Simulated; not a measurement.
## How far is PAW off for CaPd?

```
CELL_PARAMETERS angstrom
3.50569 0.00000 0.00000
0.00000 3.50569 0.00000
0.00000 0.00000 3.50569
ATOMIC_POSITIONS crystal
Ca 0.00000 0.00000 0.00000
Pd 0.50000 0.50000 0.50000
```

Atoms are numbered in the order listed.

Structure from Materials Project entry mp-213 (possibly hypothetical), not relaxed further.

Spin polarisation is left out, and whether a magnetic state lies lower isn't shown here.

Levels of theory: DFT, PBEsol, PAW with the program's default frozen-core files, scalar-relativistic; DFT, PBEsol, all-electron PAW with datasets made for the crystal, scalar-relativistic; DFT, PBEsol, all-electron LAPW, scalar-relativistic.

For PAW: a Γ-centred 12×12×12 k mesh, Fermi–Dirac smearing of 0.05 eV, cutoff 420 eV, no spin polarisation; the PAW files were made with PBE, and the program remakes their frozen cores for this functional. The crystal-made all-electron datasets (AE datasets) take a cutoff of 260 eV at this cell. LAPW targets a basis error of 0.25 meV/atom. The runs share mesh, smearing and spin set-up. Plane-wave (PAW) pressures include the program's estimate of the Pulay term.

Stress and pressure are positive in compression.

Levels count from the Fermi level.

```tsv
quantity	PAW	AE datasets	LAPW
pressure (GPa)	-1.91	-1.93	-1.93
highest filled level at X (eV)	-0.315	-0.315	-0.315
lowest empty level at X (eV)	2.310	2.311	2.311
highest filled level at R (eV)	-1.346	-1.345	-1.345
lowest empty level at R (eV)	0.487	0.488	0.488
```

Cost: 3 timed runs behind this (inputs of 2 atoms) took 12 to 30 s of wall time each, on one thread of Arm Neoverse V1. Launch command: `dft run input.yaml --threads 1 --pin off --max-ram 2048MiB --backend cpu --events-out ev --progress --plain --runs-dir out`. The hosts were shared, and the program was a development build.
